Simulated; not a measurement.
Fe on a Zn site in ZnSe

Computed with DFT PBE, scalar-relativistic, plane waves, PAW. Run with 420 eV cutoff, 2×2×2 k-mesh, shifted by half a step, Gaussian smearing of 0.01 eV, collinear spin.

Host crystal, relaxed:

```xyz
2
Lattice="0.0000 2.8659 2.8659 2.8659 0.0000 2.8659 2.8659 2.8659 0.0000" Properties=species:S:1:pos:R:3 pbc="T T T"
Zn    0.0000    0.0000    0.0000
Se    4.2988    4.2988    4.2988
```

Supercell of 32 atoms, rows in host cell vectors: -1 -1 3; 3 -1 -1; -1 3 -1. Atoms relax at the host's cell from a start displaced at random by 0.05 Å near the defect, so other minima may exist. The cell is small, so energies carry finite-size errors of tenths of an eV. The host's Kohn–Sham gap is 1.15 eV.

Defect: Fe on a Zn site, charge +1.

Command:

```bash
dft run input.yaml --threads 4 --pin off --max-ram 10240MiB --backend cpu --events-out ev --progress --plain --runs-dir out
```

The input:

```yaml
crystal:
  lattice:
    - [5.7317611761, 5.7317611761, -5.7317611761]
    - [-5.7317611761, 5.7317611761, 5.7317611761]
    - [5.7317611761, -5.7317611761, 5.7317611761]
  atoms:
    - { symbol: Fe, position: [0.4998887863, 0.4976834, -6.58327e-05], spin: 4.0 }
    - { symbol: Zn, position: [0.2512591639, 0.4999424035, 0.2496500763] }
    - { symbol: Zn, position: [0.0005757883, 0.4998630116, 0.5001945402] }
    - { symbol: Zn, position: [0.5003204407, 0.7503842071, 0.7504134146] }
    - { symbol: Zn, position: [0.7500721847, 0.4999853952, 0.7509258739] }
    - { symbol: Zn, position: [0.2508358184, 0.7504056504, -0.000114586] }
    - { symbol: Zn, position: [0.0008618125, 0.7495907617, 0.250143358] }
    - { symbol: Zn, position: [0.5005260406, -0.0001454021, 0.5001952957] }
    - { symbol: Zn, position: [0.7505889803, 0.7495941602, 0.5004712816] }
    - { symbol: Zn, position: [0.2511374731, 0.001105215, 0.7507006751] }
    - { symbol: Zn, position: [0.0005930073, -9.71036e-05, 0.0001679722] }
    - { symbol: Zn, position: [0.5009605038, 0.2503765949, 0.2509709452] }
    - { symbol: Zn, position: [0.7498190245, -0.0014033246, 0.249383755] }
    - { symbol: Zn, position: [0.2499680778, 0.2496666743, 0.4998770288] }
    - { symbol: Zn, position: [0.0002112493, 0.2496229258, 0.7494910551] }
    - { symbol: Zn, position: [0.7514136538, 0.2505105585, 0.0005995779] }
    - { symbol: Se, position: [0.5012292829, 0.7461809682, 0.9982395893] }
    - { symbol: Se, position: [0.2508961448, 0.7498697754, 0.249941615] }
    - { symbol: Se, position: [0.0012349002, 0.7506184726, 0.5008549753] }
    - { symbol: Se, position: [0.5007879813, 1.000566967, 0.7504507003] }
    - { symbol: Se, position: [0.750409166, 0.7499129182, 0.7505518346] }
    - { symbol: Se, position: [0.2507910413, 1.0005239479, 1.0003397716] }
    - { symbol: Se, position: [0.0001747451, -0.0005857664, 0.2497918316] }
    - { symbol: Se, position: [0.5004389592, 0.249951616, 0.5006527849] }
    - { symbol: Se, position: [0.7501711419, -0.0006131651, 0.499772074] }
    - { symbol: Se, position: [0.2535933659, 0.2548589668, 0.7526594328] }
    - { symbol: Se, position: [0.0010283104, 0.249986128, 4.97013e-05] }
    - { symbol: Se, position: [0.5036918719, 0.4986155174, 0.2478960892] }
    - { symbol: Se, position: [0.7504880287, 0.249159903, 0.2500687877] }
    - { symbol: Se, position: [0.2506931879, 0.4999842535, 0.4995362773] }
    - { symbol: Se, position: [-4.14793e-05, 0.5000346329, 0.7503601479] }
    - { symbol: Se, position: [0.7499349375, 0.5012996052, 0.0039655244] }
  host:
    lattice:
      - [0.0, 2.865880588, 2.865880588]
      - [2.865880588, 0.0, 2.865880588]
      - [2.865880588, 2.865880588, 0.0]
    atoms:
      - { symbol: Zn, position: [0.0, 0.0, 0.0] }
      - { symbol: Se, position: [0.75, 0.75, 0.75] }
total_charge: 1
basis:
  ecutwfc: 420
  xc_grid: 2
kpoints:
  mp_grid: { grid: [2, 2, 2], shift: [0.5, 0.5, 0.5] }
hamiltonian:
  xc: pbe
scf:
  occupations: { method: gaussian, width: 0.01 }
output:
  forces: true
  stress: false
  eigenvalues: true
  populations: true
  charged_corrections:
    defect_position: [0.5, 0.5, 0.0]
    epsilon: [[10.789, 0.0, 0.0], [0.0, 10.789, 0.0], [0.0, 0.0, 10.789]]
  write_density: true
  write_potential: true
  elf: true
  volumetric_format: npy
magnetization:
  spin_polarized: true
relax:
  adjacent_minimum: "off"
  f_tol: 0.025
  max_steps: 45
```

From the output:

```
Warning: RAYON_NUM_THREADS=4 ignored (pool sized by the plan → 4); use --threads N
Crystal: 32 atoms, lattice volume = 753.224 Å³
Basis set: ecut = 420 eV, 14771 PW (Γ), exchange–correlation on 144×144×144 points (8 copies of the dense FFT grid, shifted against one another)
Bands: 273, of which v1, the nominal top of the filled ones, is band 226 counted from 1 (225 counted from 0)
Symmetry: 1 space group operations
Space group: P1 (ITA 1), of the structure as read, at distance tolerance 9.1e-5 Å
k-points: 4 of 8 (time reversal used)
relax step   1: F+E_penalty+E_count = -141799.36894141 eV  Δ(F+E_penalty+E_count) = +0.000e0 eV  max|allowed force component| = 3.439e-1 eV/Å  Δτ_max = 0.0000 Å
relax step   2: F+E_penalty+E_count = -141799.42709005 eV  Δ(F+E_penalty+E_count) = -5.815e-2 eV  max|allowed force component| = 9.045e-2 eV/Å  Δτ_max = 0.0379 Å
relax step   3: F+E_penalty+E_count = -141799.43598655 eV  Δ(F+E_penalty+E_count) = -8.897e-3 eV  max|allowed force component| = 2.467e-3 eV/Å  Δτ_max = 0.0212 Å
SCF converged after 9 iterations
Free energy (F): -141799.435987 eV
E sigma→0 (E₀):  -141799.435987 eV
Fermi energy:    6.414326 eV
```

The relaxation gained 0.07 eV in 3 steps. It took 5.6 min on 4 threads of Arm Neoverse V2, on a shared host, peak memory 4.3 GiB.